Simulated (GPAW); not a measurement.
# Ni: relaxation of cell and atoms with RPBE

The system is Ni.

```
Ni
1.0
     0.00000    1.73757    1.73757
     1.73757    0.00000    1.73757
     1.73757    1.73757    0.00000
Ni
1
Direct
  0.00000 0.00000 0.00000
```

```yaml
Program: GPAW 26.7.0
Task: relaxation of cell and atoms
Functional: RPBE
Potentials_or_basis: the program's PAW data sets (release 1.2.1) made for this functional
Cutoff: 600 eV
Basis: pw
k_mesh: 13 × 13 × 13
Occupations: fermi-dirac, width 0.05 eV
Spin: collinear spin, ferromagnetic start
Starting_moments: "[1.0] μB"
Target_pressure: 1 GPa
Maxiter: 150
Optimizer: BFGS
Fmax: 0.05 eV/Å
Max_steps: 100
Target_pressure: 1 GPa
Convergence: density=1e-05 forces=0.0001
```

| Item | Value |
| --- | --- |
| Relaxed volume | 11.23 Å³/atom |
| Relaxed cell | a = 2.513 Å, b = 2.513 Å, c = 2.513 Å, α = 60.00°, β = 60.00°, γ = 60.00° |
| Space group after relaxing (to 0.05 Å) | Fm-3m (No. 225) |
| Energy change on relaxing (the enthalpy is what falls) | -40.0 meV/atom |
| Ionic steps | 3 |
| Pressure after relaxing | 1.5 GPa |
| Band gap on the k mesh | none (metal or under the smearing width) |
| Net moment | 0.64 μB per cell |
| Site moments | Ni +0.68 μB |

Step by step:
```csv
step,energy change (eV),largest force (eV/Å),pressure (GPa),volume (Å³)
1,0.0000,0.0000,17.07,10.49
2,-0.0343,0.0000,6.14,10.98
3,-0.0400,0.0000,1.46,11.23
```

Final structure:
```yaml
crystal:
  lattice:
    - [0.00000, 1.77728, 1.77728]
    - [1.77728, 0.00000, 1.77728]
    - [1.77728, 1.77728, 0.00000]
  atoms:
    - { symbol: Ni, position: [0.00000, 0.00000, 0.00000] }
```

Levels at points of the mesh, in eV from the Fermi level:
Spin up:
| k point | band 4 | band 5 | band 6 | band 7 | band 8 | band 9 | band 10 | band 11 | band 12 | band 13 |
| --- | --- | --- | --- | --- | --- | --- | --- | --- | --- | --- |
| (0.00, 0.00, 0.00) | -8.98 | -2.45 | -2.45 | -2.45 | -1.29 | -1.29 | 23.32 | 26.80 | 26.80 | 26.80 |
Spin down:
```csv
k point,band 4,band 5,band 6,band 7,band 8,band 9,band 10,band 11,band 12,band 13
"(0.00, 0.00, 0.00)",-9.05,-1.65,-1.65,-1.65,-0.68,-0.68,23.09,26.76,26.76,26.76
```

Run time: 57 s on 1 thread of Arm Neoverse V2, with other jobs on the host, peak memory 0.17 GiB.

Caveat: each step starts from the last one's moments, so a moment once lost doesn't come back; the stock nickel data set gives pressures a few GPa off other programs; the real-space grid changes only in steps as the cell moves.
